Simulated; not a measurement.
# EuZn2P2 (P-3m1): other levels of theory at one geometry

An exercise on one series of results from a longer session: the logs are not shown, and one member is left open.

Program: an electronic-structure code. Level of theory: DFT at several levels, plane waves, PAW. These are calculated values, not measurements.

2 further runs of the same task are left out: 1 that didn't finish, 1 set aside as unsound or not needed. Runs told in other sessions of the task aren't counted.

### The structure to begin with

Symmetry: P-3m1, No. 164, trigonal system. The conventional cell has a = 4.096 Å, b = 4.096 Å, c = 7.008 Å, α = 90.00°, β = 90.00°, γ = 120.00°. Eu (site symmetry -3m) is surrounded by 6 P at 3.03 Å. Around P (site symmetry 3m) lie 4 Zn at 2.46 to 2.53 Å and 3 Eu at 3.03 Å. Zn (site symmetry 3m) has 4 P at 2.46 to 2.53 Å in its first shell of neighbours.

Coordinates:

```cif
data_structure
_symmetry_space_group_name_H-M 'P-3m1'
_symmetry_Int_Tables_number 164
_cell_length_a 4.0960
_cell_length_b 4.0960
_cell_length_c 7.0079
_cell_angle_alpha 90.000
_cell_angle_beta 90.000
_cell_angle_gamma 120.000
_cell_volume 101.82
loop_
_atom_site_label
_atom_site_type_symbol
_atom_site_symmetry_multiplicity
_atom_site_Wyckoff_symbol
_atom_site_fract_x
_atom_site_fract_y
_atom_site_fract_z
_atom_site_occupancy
Eu1 Eu 1 a 0.00000 0.00000 0.00000 1
P1 P 2 d 0.66667 0.33333 0.72942 1
Zn1 Zn 2 d 0.66667 0.33333 0.36778 1
```

This cell comes from an earlier session at PBE+U (U_eff = 6 eV on Eu 4f): 20.364 Å³/atom at -0.02 GPa, on a 8×8×4 mesh, mesh gap 0.30 eV, spin moments in the atoms' spheres Eu 6.87 μB.

Levels to run: PBE+U with U = 2 eV on Eu 4f; PBE+U with U = 5 eV on Eu 4f; PBE+U with U = 3 eV on Eu 4f; PBE+U+SOC with U = 6 eV on Eu 4f, moments along [001]; HSE06; PBE+U+SOC with U = 6 eV on Eu 4f, moments along [111]. Hardware: 4 threads of Arm Neoverse V2, shared host.

Set-up of the first run:

input.yaml

```yaml
crystal:
  lattice:
    - [4.0959919278, 0.0, 0.0]
    - [-2.0479959639, 3.5472330632, 0.0]
    - [0.0, 0.0, 7.0078811612]
  atoms:
    - { symbol: Eu, position: [0.0, 0.0, 0.0], spin: 7.56 }
    - { symbol: P, position: [0.6666666667, 0.3333333333, 0.7294231751] }
    - { symbol: P, position: [0.3333333333, 0.6666666667, 0.2705768249] }
    - { symbol: Zn, position: [0.6666666667, 0.3333333333, 0.3677766108] }
    - { symbol: Zn, position: [0.3333333333, 0.6666666667, 0.6322233892] }
basis:
  ecutwfc: 420
  ecutrho_ratio: 4
kpoints:
  mp_grid: { grid: [8, 8, 4] }
hamiltonian:
  xc: pbe
  hubbard: { sites: [{ species: Eu, l: f, u_eff: 2.0 }] }
scf:
  occupations: { method: gaussian, width: 0.05 }
  lower_state_search: "off"
output:
  forces: true
  stress: true
  eigenvalues: true
  populations: true
  hubbard: { sites: [{ species: Eu, l: f }] }
  dos: { projected: true, de: 0.02 }
magnetization:
  spin_polarized: true
checkpoint:
  read: start.run
  write: ck
  compress: false
  write_wavefunctions: false
  write_every: 100000
```

start.run holds the state of a PBE+U run on this cell.

Run with:

```sh
> dft run input.yaml --threads 4 --pin off --max-ram 7168MiB --backend cpu --events-out ev --progress --plain --runs-dir out
```

Among the steps run: PBE+U with U = 2 eV on Eu 4f; PBE+U with U = 5 eV on Eu 4f; PBE+U with U = 3 eV on Eu 4f; Seeding on a coarse mesh: PBE+U+SOC with U = 6 eV on Eu 4f, moments along [001]; PBE+U+SOC with U = 6 eV on Eu 4f, moments along [001]; HSE06; Seeding on a coarse mesh: PBE+U+SOC with U = 6 eV on Eu 4f, moments along [111]; PBE+U+SOC with U = 6 eV on Eu 4f, moments along [111].

One of the session's tables, all rows but one given; the rest of the session is left out.

```
                                                level  gap on the mesh (eV)  pressure (GPa)  largest spin moment (μB)
                         PBE+U with U = 6 eV on Eu 4f                  0.30             0.0                      6.87
                         PBE+U with U = 2 eV on Eu 4f                 metal            -0.7                      6.82
                         PBE+U with U = 3 eV on Eu 4f                  0.04            -0.5                      6.84
                         PBE+U with U = 5 eV on Eu 4f                  0.24            -0.1                      6.86
PBE+U+SOC with U = 6 eV on Eu 4f, moments along [001]                  0.28            -0.1                      6.82
PBE+U+SOC with U = 6 eV on Eu 4f, moments along [111]                  0.28            -0.1                      6.82
                                                HSE06                     ?               ?                         ?
```

**Question.** Estimate the row for HSE06.

As computed: gap on the mesh (eV): 0.67; pressure (GPa): -0.2; largest spin moment (μB): 6.89.

Limits of these values: Runs that start from the base's state can stay on it, so another U may have a lower state that wasn't reached. Warnings in the runs' records: stress scf threshold loose, filled band counts differ across k points, stress exchange threshold loose, stability check not made.

Cost: 9 timed runs behind this (inputs of 5 atoms) needed 4.4 s to 1.8 min of wall time each (median 29 s), on 4 threads of Arm Neoverse V2. Among them: PBE+U single point (3 runs), 4.4 to 6.1 s each; PBE+U single point with spin-orbit coupling (4 runs), 18 s to 1.8 min each; HSE06 single point, 1.8 min. The times give a sense of scale, and aren't a controlled comparison. The machines were shared with other jobs. The program was a development build.
